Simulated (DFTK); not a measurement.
Hf under changes of volume

One of the cells (23.523 Å³/atom); the others are scaled copies at fixed shape and fractional positions:

```
Hf
1.0
    -1.80500    1.80500    1.80500
     1.80500   -1.80500    1.80500
     1.80500    1.80500   -1.80500
Hf
1
Direct
  0.00000 0.00000 0.00000
```

This isn't the form of Hf at room conditions, which is hcp.

| Property | Result |
| --- | --- |
| Program | DFTK 0.8.2 |
| Functional | PBEsol |
| Potentials or basis | dojo.nc.sr.pbesol.v0_4_1.standard.upf (PBEsol) |
| Cutoff | 952 eV |
| k mesh | 10 × 10 × 10 |
| Occupations | fermi-dirac, width 0.05 eV |
| Spin | no spin polarisation |

```tsv
volume (Å³/atom)	energy over the lowest point (meV/atom)	pressure (GPa)
22.112	0.00	-3.3
22.582	12.85	-5.3
23.052	31.30	-7.1
23.523	54.85	-8.7
23.993	83.01	-10.2
24.464	?	?
24.934	151.14	-12.7
```

Task: What does the run at 24.464 Å³/atom give?

Result: Energy over the lowest point 115.26 meV/atom; pressure -11.5 GPa.

Worked out: A Birch-Murnaghan fit of order 3 (a polynomial in V^(-2/3)) to the other rows has no minimum within the range. It gives 115.25 meV/atom at 24.464 Å³/atom, against the run's 115.26, and -dE/dV = -11.6 GPa, against -11.5.

Energies are extrapolated to zero smearing.

Caveats: the minimum lies near or beyond the end of the volumes run.

Cost: 7 timed runs behind this (PBEsol single point) needed 19 to 21 s of wall time each (median 20 s), on one thread of Intel Xeon 6975P-C (Granite Rapids). Launch command: `julia --threads=1 run.jl`. The hosts were shared with other jobs, which can slow a run.
